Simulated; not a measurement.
The system is SnS.

```
Sn S
1.0
     0.00000    3.26514    3.26514
     3.26514    0.00000    3.26514
     3.26514    3.26514    0.00000
Sn S
1 1
Direct
  0.00000 0.00000 0.00000
  0.25000 0.25000 0.25000
```

Measurements of this composition are mostly on another form, of space group No. 62.

| Quantity | Value |
| --- | --- |
| Program | unnamed code |
| Task | relaxation of cell and atoms |
| Functional | RPBE |
| Potentials or basis | built-in PAW |
| Cutoff | 420 eV (not typed: the program's choice for these potentials) |
| k mesh | 7 × 7 × 7 |
| Occupations | fermi-dirac, width 0.05 eV |
| Spin | no spin polarisation |

At the start: volume 34.81 Å³/atom.

Question: Where does the relaxation end?

Answer: It ends after 4 steps and the volume is 36.10 Å³/atom (+3.7 %); space group F-43m (No. 216, to 0.05 Å).

The path:
| step | energy change (eV) | largest force (eV/Å) | volume (Å³) |
| --- | --- | --- | --- |
| 1 | 0.0000 | 0.0000 | 69.62 |
| 2 | -0.0088 | 0.0000 | 72.79 |
| 3 | -0.0094 | 0.0000 | 72.20 |
| 4 | -0.0097 | 0.0000 | 72.20 |

Final structure:
```
CELL_PARAMETERS angstrom
0.00000 3.30505 3.30505
3.30505 0.00000 3.30505
3.30505 3.30505 0.00000
ATOMIC_POSITIONS crystal
Sn 0.00000 0.00000 0.00000
S 0.25000 0.25000 0.25000
```

Caveat: the plane-wave basis is chosen anew once the cell has moved, so the energies of steps on either side of that aren't comparable; the PAW data sets come from PBE, with cores solved anew for the run's functional, which leaves a small shift of forces and pressure.

The RPBE cell relaxation behind this (2 atoms in its input) took 14 s (wall time) on 2 threads of Intel Xeon at 2.5 GHz (Skylake/Cascade Lake), with a peak memory of 0.38 GiB. Command: `dft run input.yaml --threads 2 --pin off --max-ram 5632MiB --backend cpu --events-out ev --progress --plain --runs-dir out`. The host was shared, so the time is rough. The program was a development build.
